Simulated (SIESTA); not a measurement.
# CdO (Monteponite) (Fm-3m) in SIESTA: further runs, part 2 of 2

SIESTA 5.4.2. The steps go on from the part before.

### Step 3. Band structure, PBE, non-collinear spin, zero start, spin-orbit coupling

File run.py:

```python
from ase.io import read
from ase.calculators.siesta import Siesta
from ase.units import Ry, GPa

atoms = read("CdO.xyz")

fdf = {
    'SCFMustConverge': False,
    'DM.InitSpin': ['  1   0.000     0.00     0.00', '  2   0.000     0.00     0.00'],
    'WriteOrbMom': 'true',
    'OccupationFunction': 'FD',
    'ElectronicTemperature': '0.05 eV',
    'MaxSCFIterations': '120',
    'SCF.Mixer.Method': 'Pulay',
    'SCF.Mixer.Weight': '0.25',
    'SCF.Mixer.History': '8',
    'SCF.DM.Tolerance': '5.0e-05',
    'SCF.H.Tolerance': '1.0e-03 eV',
    'WriteForces': 'true',
    'Charge.Mulliken': 'end',
    'Charge.Hirshfeld': 'end',
    'Charge.Voronoi': 'end',
    'SaveRho': 'true',
    'SaveElectrostaticPotential': 'true',
    'BandLinesScale': 'ReciprocalLatticeVectors',
    'BandLines': ['  1    0.000000   0.000000   0.000000  \\Gamma', ' 12    0.500000   0.000000   0.500000  X', '  6    0.500000   0.250000   0.750000  W', '  4    0.375000   0.375000   0.750000  K', ' 13    0.000000   0.000000   0.000000  \\Gamma', ' 11    0.500000   0.500000   0.500000  L', '  8    0.625000   0.250000   0.625000  U', '  4    0.500000   0.250000   0.750000  W', '  9    0.500000   0.500000   0.500000  L', '  8    0.375000   0.375000   0.750000  K', '  1    0.625000   0.250000   0.625000  U', '  4    0.500000   0.000000   0.500000  X'],
    'PAO.Basis': ['Cd.1 5', 'n=4 0 2', '  2.625 0.000', 'n=5 0 2', '  7.580 0.000', 'n=4 1 2', '  2.973 0.000', 'n=5 1 1', '  7.580', 'n=4 2 2', '  4.584 0.000'],
}
calc = Siesta(
    label="CdO",
    command="siesta < PREFIX.fdf > PREFIX.out",
    pseudo_path="pseudos",
    pseudo_qualifier="",
    xc=('GGA', 'PBE'),
    basis_set="DZP",
    mesh_cutoff=800 * Ry,
    energy_shift=0.003 * Ry,
    kpts=[10, 10, 10],
    spin="spin-orbit",
    fdf_arguments=fdf,
)
atoms.calc = calc

print(f"energy = {atoms.get_potential_energy():.6f} eV")
free = atoms.get_potential_energy(force_consistent=True)
print(f"free energy = {free:.6f} eV")
print("forces (eV/A):")
print(atoms.get_forces(apply_constraint=False).round(6))
print("stress (GPa, Voigt order, tension positive):", (atoms.get_stress() / GPa).round(4))
```

File CdO.xyz:

```xyz
2
Lattice="0.0000000000 2.3495000000 2.3495000000 2.3495000000 0.0000000000 2.3495000000 2.3495000000 2.3495000000 0.0000000000" Properties=species:S:1:pos:R:3 pbc="T T T"
Cd     0.0000000000      0.0000000000      0.0000000000
O      2.3495000000      2.3495000000      2.3495000000
```

Potentials or basis: PseudoDojo 0.4 standard (PBE files, fully relativistic), DZP (energy shift 0.003 Ry; two zetas on semicore shells).

Run with:

```console
> python run.py
```

It converged, with:

- Free energy: -5219.3816 eV
- Pressure: 6.8 GPa
- Band gap on the k mesh: none (metal or under the smearing width)
- Net moment: 0.00 μB per cell
- Hirshfeld charges: Cd +0.40; O -0.40 e
- Voronoi charges: Cd +0.49; O -0.49 e

Levels at the corners of the path, in eV from the Fermi level:
```tsv
point	band 23	band 24	band 25	band 26	band 27	band 28	band 29	band 30
Γ	-1.46	-1.46	-1.46	-1.46	-0.59	-0.59	18.21	18.21
X	-2.50	-2.50	-2.42	-2.42	3.90	3.90	8.54	8.54
W	-3.14	-3.14	-2.03	-2.03	6.07	6.07	8.87	8.87
K	-3.03	-3.03	-1.42	-1.42	5.53	5.53	8.55	8.55
Γ	-1.46	-1.46	-1.46	-1.46	-0.59	-0.59	18.21	18.21
L	-0.18	-0.18	-0.15	-0.15	4.40	4.40	7.31	7.31
U	-3.03	-3.03	-1.42	-1.42	5.53	5.53	8.55	8.55
W	-3.14	-3.14	-2.03	-2.03	6.07	6.07	8.87	8.87
L	-0.18	-0.18	-0.15	-0.15	4.40	4.40	7.31	7.31
K	-3.03	-3.03	-1.42	-1.42	5.53	5.53	8.55	8.55
U	-3.03	-3.03	-1.42	-1.42	5.53	5.53	8.55	8.55
X	-2.50	-2.50	-2.42	-2.42	3.90	3.90	8.54	8.54
```

Moments on the atoms (μB; x, y, z):
```
Cd  0.00 0.00 0.00
O   0.00 0.00 0.00
```

Caveat: Mulliken charges of long-ranged orbitals can have an unphysical sign; the basis of atomic orbitals isn't converged, which shifts pressures, moduli and gaps.

### Step 4. Equation of state, PBE

File run.py:

```python
from ase import Atoms
from ase.calculators.siesta import Siesta
from ase.units import Ry, GPa
from ase.eos import EquationOfState

atoms = Atoms(
    ['Cd', 'O'],
    cell=[
        [0.0, 2.3495, 2.3495],
        [2.3495, 0.0, 2.3495],
        [2.3495, 2.3495, 0.0],
    ],
    scaled_positions=[
        [0.0, 0.0, 0.0],
        [0.5, 0.5, 0.5],
    ],
    pbc=True,
)

fdf = {
    'SCFMustConverge': False,
    'OccupationFunction': 'FD',
    'ElectronicTemperature': '0.05 eV',
    'MaxSCFIterations': '120',
    'SCF.Mixer.Method': 'Pulay',
    'SCF.Mixer.Weight': '0.25',
    'SCF.Mixer.History': '8',
    'SCF.DM.Tolerance': '5.0e-05',
    'SCF.H.Tolerance': '1.0e-03 eV',
    'WriteForces': 'true',
    'Charge.Mulliken': 'end',
    'PAO.Basis': ['Cd.1 5', 'n=4 0 2', '  2.614 0.000', 'n=5 0 2', '  5.501 0.000', 'n=4 1 2', '  3.003 0.000', 'n=5 1 1', '  5.501', 'n=4 2 2', '  4.566 0.000'],
}
calc = Siesta(
    label="CdO",
    command="siesta < PREFIX.fdf > PREFIX.out",
    pseudo_path="pseudos",
    pseudo_qualifier="",
    xc=('GGA', 'PBE'),
    basis_set="DZP",
    mesh_cutoff=800 * Ry,
    energy_shift=0.003 * Ry,
    kpts=[10, 10, 10],
    spin="non-polarized",
    fdf_arguments=fdf,
)
atoms.calc = calc

cell0 = atoms.cell.copy()
volumes, energies = [], []
for x in [0.94, 0.96, 0.98, 1.0, 1.02, 1.04, 1.06]:
    atoms.set_cell(cell0 * x ** (1 / 3), scale_atoms=True)
    volumes.append(atoms.get_volume() / len(atoms))
    energies.append(atoms.get_potential_energy(force_consistent=True) / len(atoms))
    print(f"V = {volumes[-1]:.5f} A^3/atom   F = {energies[-1]:.6f} eV/atom", flush=True)
v0, e0, b0 = EquationOfState(volumes, energies, eos="birchmurnaghan").fit()
print(f"v0 = {v0:.4f} A^3/atom, e0 = {e0:.5f} eV/atom, B0 = {b0 / GPa:.1f} GPa")
```

Potentials or basis: SG15 1.2 (PBE files) or PseudoDojo by element, DZP (energy shift 0.003 Ry; two zetas on semicore shells).

Run with:

```console
> python run.py
```

The program printed:

```text
Job completed
V = 12.19142 A^3/atom   F = -2331.708594 eV/atom
Job completed
V = 12.45081 A^3/atom   F = -2331.732436 eV/atom
Job completed
V = 12.71020 A^3/atom   F = -2331.749676 eV/atom
Job completed
V = 12.96959 A^3/atom   F = -2331.761205 eV/atom
Job completed
V = 13.22898 A^3/atom   F = -2331.766786 eV/atom
Job completed
V = 13.48838 A^3/atom   F = -2331.767790 eV/atom
Job completed
V = 13.74777 A^3/atom   F = -2331.765309 eV/atom
v0 = 13.4326 A^3/atom, e0 = -2331.76812 eV/atom, B0 = 133.6 GPa
```

CdO.fdf:

```text
SystemName	CdO
SystemLabel	CdO

Charge.Mulliken	end
ElectronicTemperature	0.05 eV
MaxSCFIterations	120
OccupationFunction	FD
%block PAO.Basis
Cd.1 5
n=4 0 2
  2.614 0.000
n=5 0 2
  5.501 0.000
n=4 1 2
  3.003 0.000
n=5 1 1
  5.501
n=4 2 2
  4.566 0.000
%endblock PAO.Basis
SCF.DM.Tolerance	5.0e-05
SCF.H.Tolerance	1.0e-03 eV
SCF.Mixer.History	8
SCF.Mixer.Method	Pulay
SCF.Mixer.Weight	0.25
SCFMustConverge	False
WriteForces	true

Spin	non-polarized
XC.functional	GGA
XC.authors	PBE

MeshCutoff	10884.554409746897	eV
PAO.EnergyShift	0.040817079036550866	eV

NumberOfSpecies	2
NumberOfAtoms	2
%block ChemicalSpecieslabel
    1 48 Cd.1 Cd.1.psml
    2 8 O.2 O.2.psml
%endblock ChemicalSpecieslabel

%block PAO.BasisSizes
    Cd.1	DZP
    O.2	DZP
%endblock PAO.BasisSizes

LatticeConstant	1.0 Ang
%block LatticeVectors
    0.0 2.395580326280997 2.395580326280997
    2.395580326280997 0.0 2.395580326280997
    2.395580326280997 2.395580326280997 0.0
%endblock LatticeVectors
AtomicCoordinatesFormat	Ang
%block AtomicCoordinatesAndAtomicSpecies
    0.0 0.0 0.0 1
    2.3955803262809967 2.3955803262809967 2.3955803262809976 2
%endblock AtomicCoordinatesAndAtomicSpecies
%block DM.InitSpin
%endblock DM.InitSpin

DM.UseSaveDM	True

#KPoint grid
%block kgrid_Monkhorst_Pack
     10       0       0  0.0
     0       10       0  0.0
     0       0       10  0.0
%endblock kgrid_Monkhorst_Pack
```

CdO.out:

```text
Version         : 5.4.2

[... 6 lines left out ...]
 NOTE: Please see the manual for full details and compatibility measures.

reinit: Reading from standard input
reinit: Dumping input in INPUT_TMP.66316
************************** Dump of input data file ****************************
SystemName	CdO
SystemLabel	CdO
Charge.Mulliken	end
ElectronicTemperature	0.05 eV
MaxSCFIterations	120
OccupationFunction	FD
[... 746 lines left out ...]
              1.969   1.929   0.025   0.025   0.070   0.025   0.070

Species: O.2
Atom  Qatom  Qorb
               2s      2s      2py     2pz     2px     2py     2pz     2px
               3Pdxy   3Pdyz   3Pdz2   3Pdxz   3Pdx2-y2
   2  6.855   2.021  -0.124   1.974   1.974   1.974  -0.328  -0.328  -0.328
              0.005   0.005   0.003   0.005   0.003

mulliken: Qtot =       26.000

Mulliken Atomic Populations:
Atom #   charge [q] valence [e]  Species
     1     0.855059   19.144941  Cd.1
     2    -0.855059    6.855059  O.2
 Total    -0.000000

Job completed
```

What came out:

- Equilibrium volume: 13.43 Å³/atom
- Bulk modulus: 134 GPa
- Pressure derivative of the bulk modulus: 5.8 (rough: it moves with the points fitted)

Energy against volume, from the lowest point:
```tsv
volume (Å³/atom)	energy (meV/atom)
12.191	59.20
12.451	35.35
12.710	18.11
12.970	6.59
13.229	1.00
13.488	0.00
13.748	2.48
```

Caveat: the basis of atomic orbitals isn't converged, which shifts pressures, moduli and gaps. Zero-point motion and thermal expansion aren't in these numbers.

### Step 5. Summary

```csv
task,potentials or basis,spin,gap on the mesh (eV),pressure (GPa)
band structure,"PseudoDojo 0.4 standard (PBE files), DZP (energy shift 0.003 Ry; two zetas on semicore shells)",off,none,6.9
band structure,"PseudoDojo 0.4 standard (PBE files, fully relativistic), DZP (energy shift 0.003 Ry; two zetas on semicore shells)","non-collinear, zero start, SOC",none,6.8
equation of state,"SG15 1.2 (PBE files) or PseudoDojo by element, DZP (energy shift 0.003 Ry; two zetas on semicore shells)",off,-,-
```

Alike in all rows: level PBE; cell as given; k mesh 10 × 10 × 10; smearing fermi-dirac 0.05 eV; grid cutoff 800 Ry; energy shift 0.003 Ry.

Caveats: the basis of atomic orbitals isn't converged, which shifts pressures, moduli and gaps.

Total energies depend on the potentials used, so only differences within one code and one set of settings carry meaning.
